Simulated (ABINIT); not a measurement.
## RbAu: single point with PBE

The system is RbAu.

```xyz
2
Lattice="4.0980 0.0000 0.0000 0.0000 4.0980 0.0000 0.0000 0.0000 4.0980" Properties=species:S:1:pos:R:3 pbc="T T T"
Au    0.0000    0.0000    0.0000
Rb    2.0490    2.0490    2.0490
```

```json
{"Program": "ABINIT 10.8.3 (patched build)", "Task": "single point", "Functional": "PBE", "Potentials or basis": "JTH PAW PBE v2.0", "Cutoff": "544 eV", "k mesh": "7 × 7 × 7", "Occupations": "fermi-dirac, width 0.05 eV", "Spin": "no spin polarisation", "Fine-grid cutoff": "1088.46 eV", "Exchange and correlation inside the PAW spheres": "full angular mesh (pawxcdev 0, this build's default; the released program takes 1)"}
```

The pressure is 1.1 GPa and the band gap on the k mesh is 1.10 eV, indirect (least direct gap 2.38 eV). The valence electrons inside the program's atomic spheres are Au 9.47; Rb 6.89.

Levels at points of the mesh, in eV from the valence-band top:
```tsv
k point	band 7	band 8	band 9	band 10	band 11	band 12	band 13	band 14
(0.00, 0.00, 0.00)	-2.52	-2.02	-2.02	-2.02	5.30	5.30	6.88	6.88
```

Run time: 23 s on 1 thread of Arm Neoverse V2, on a shared host, peak memory 0.12 GiB.

Caveat: spin-orbit coupling is left out, which moves the levels of the heavy elements; an odd mesh through Γ misses points on the zone boundary, where band edges often lie.
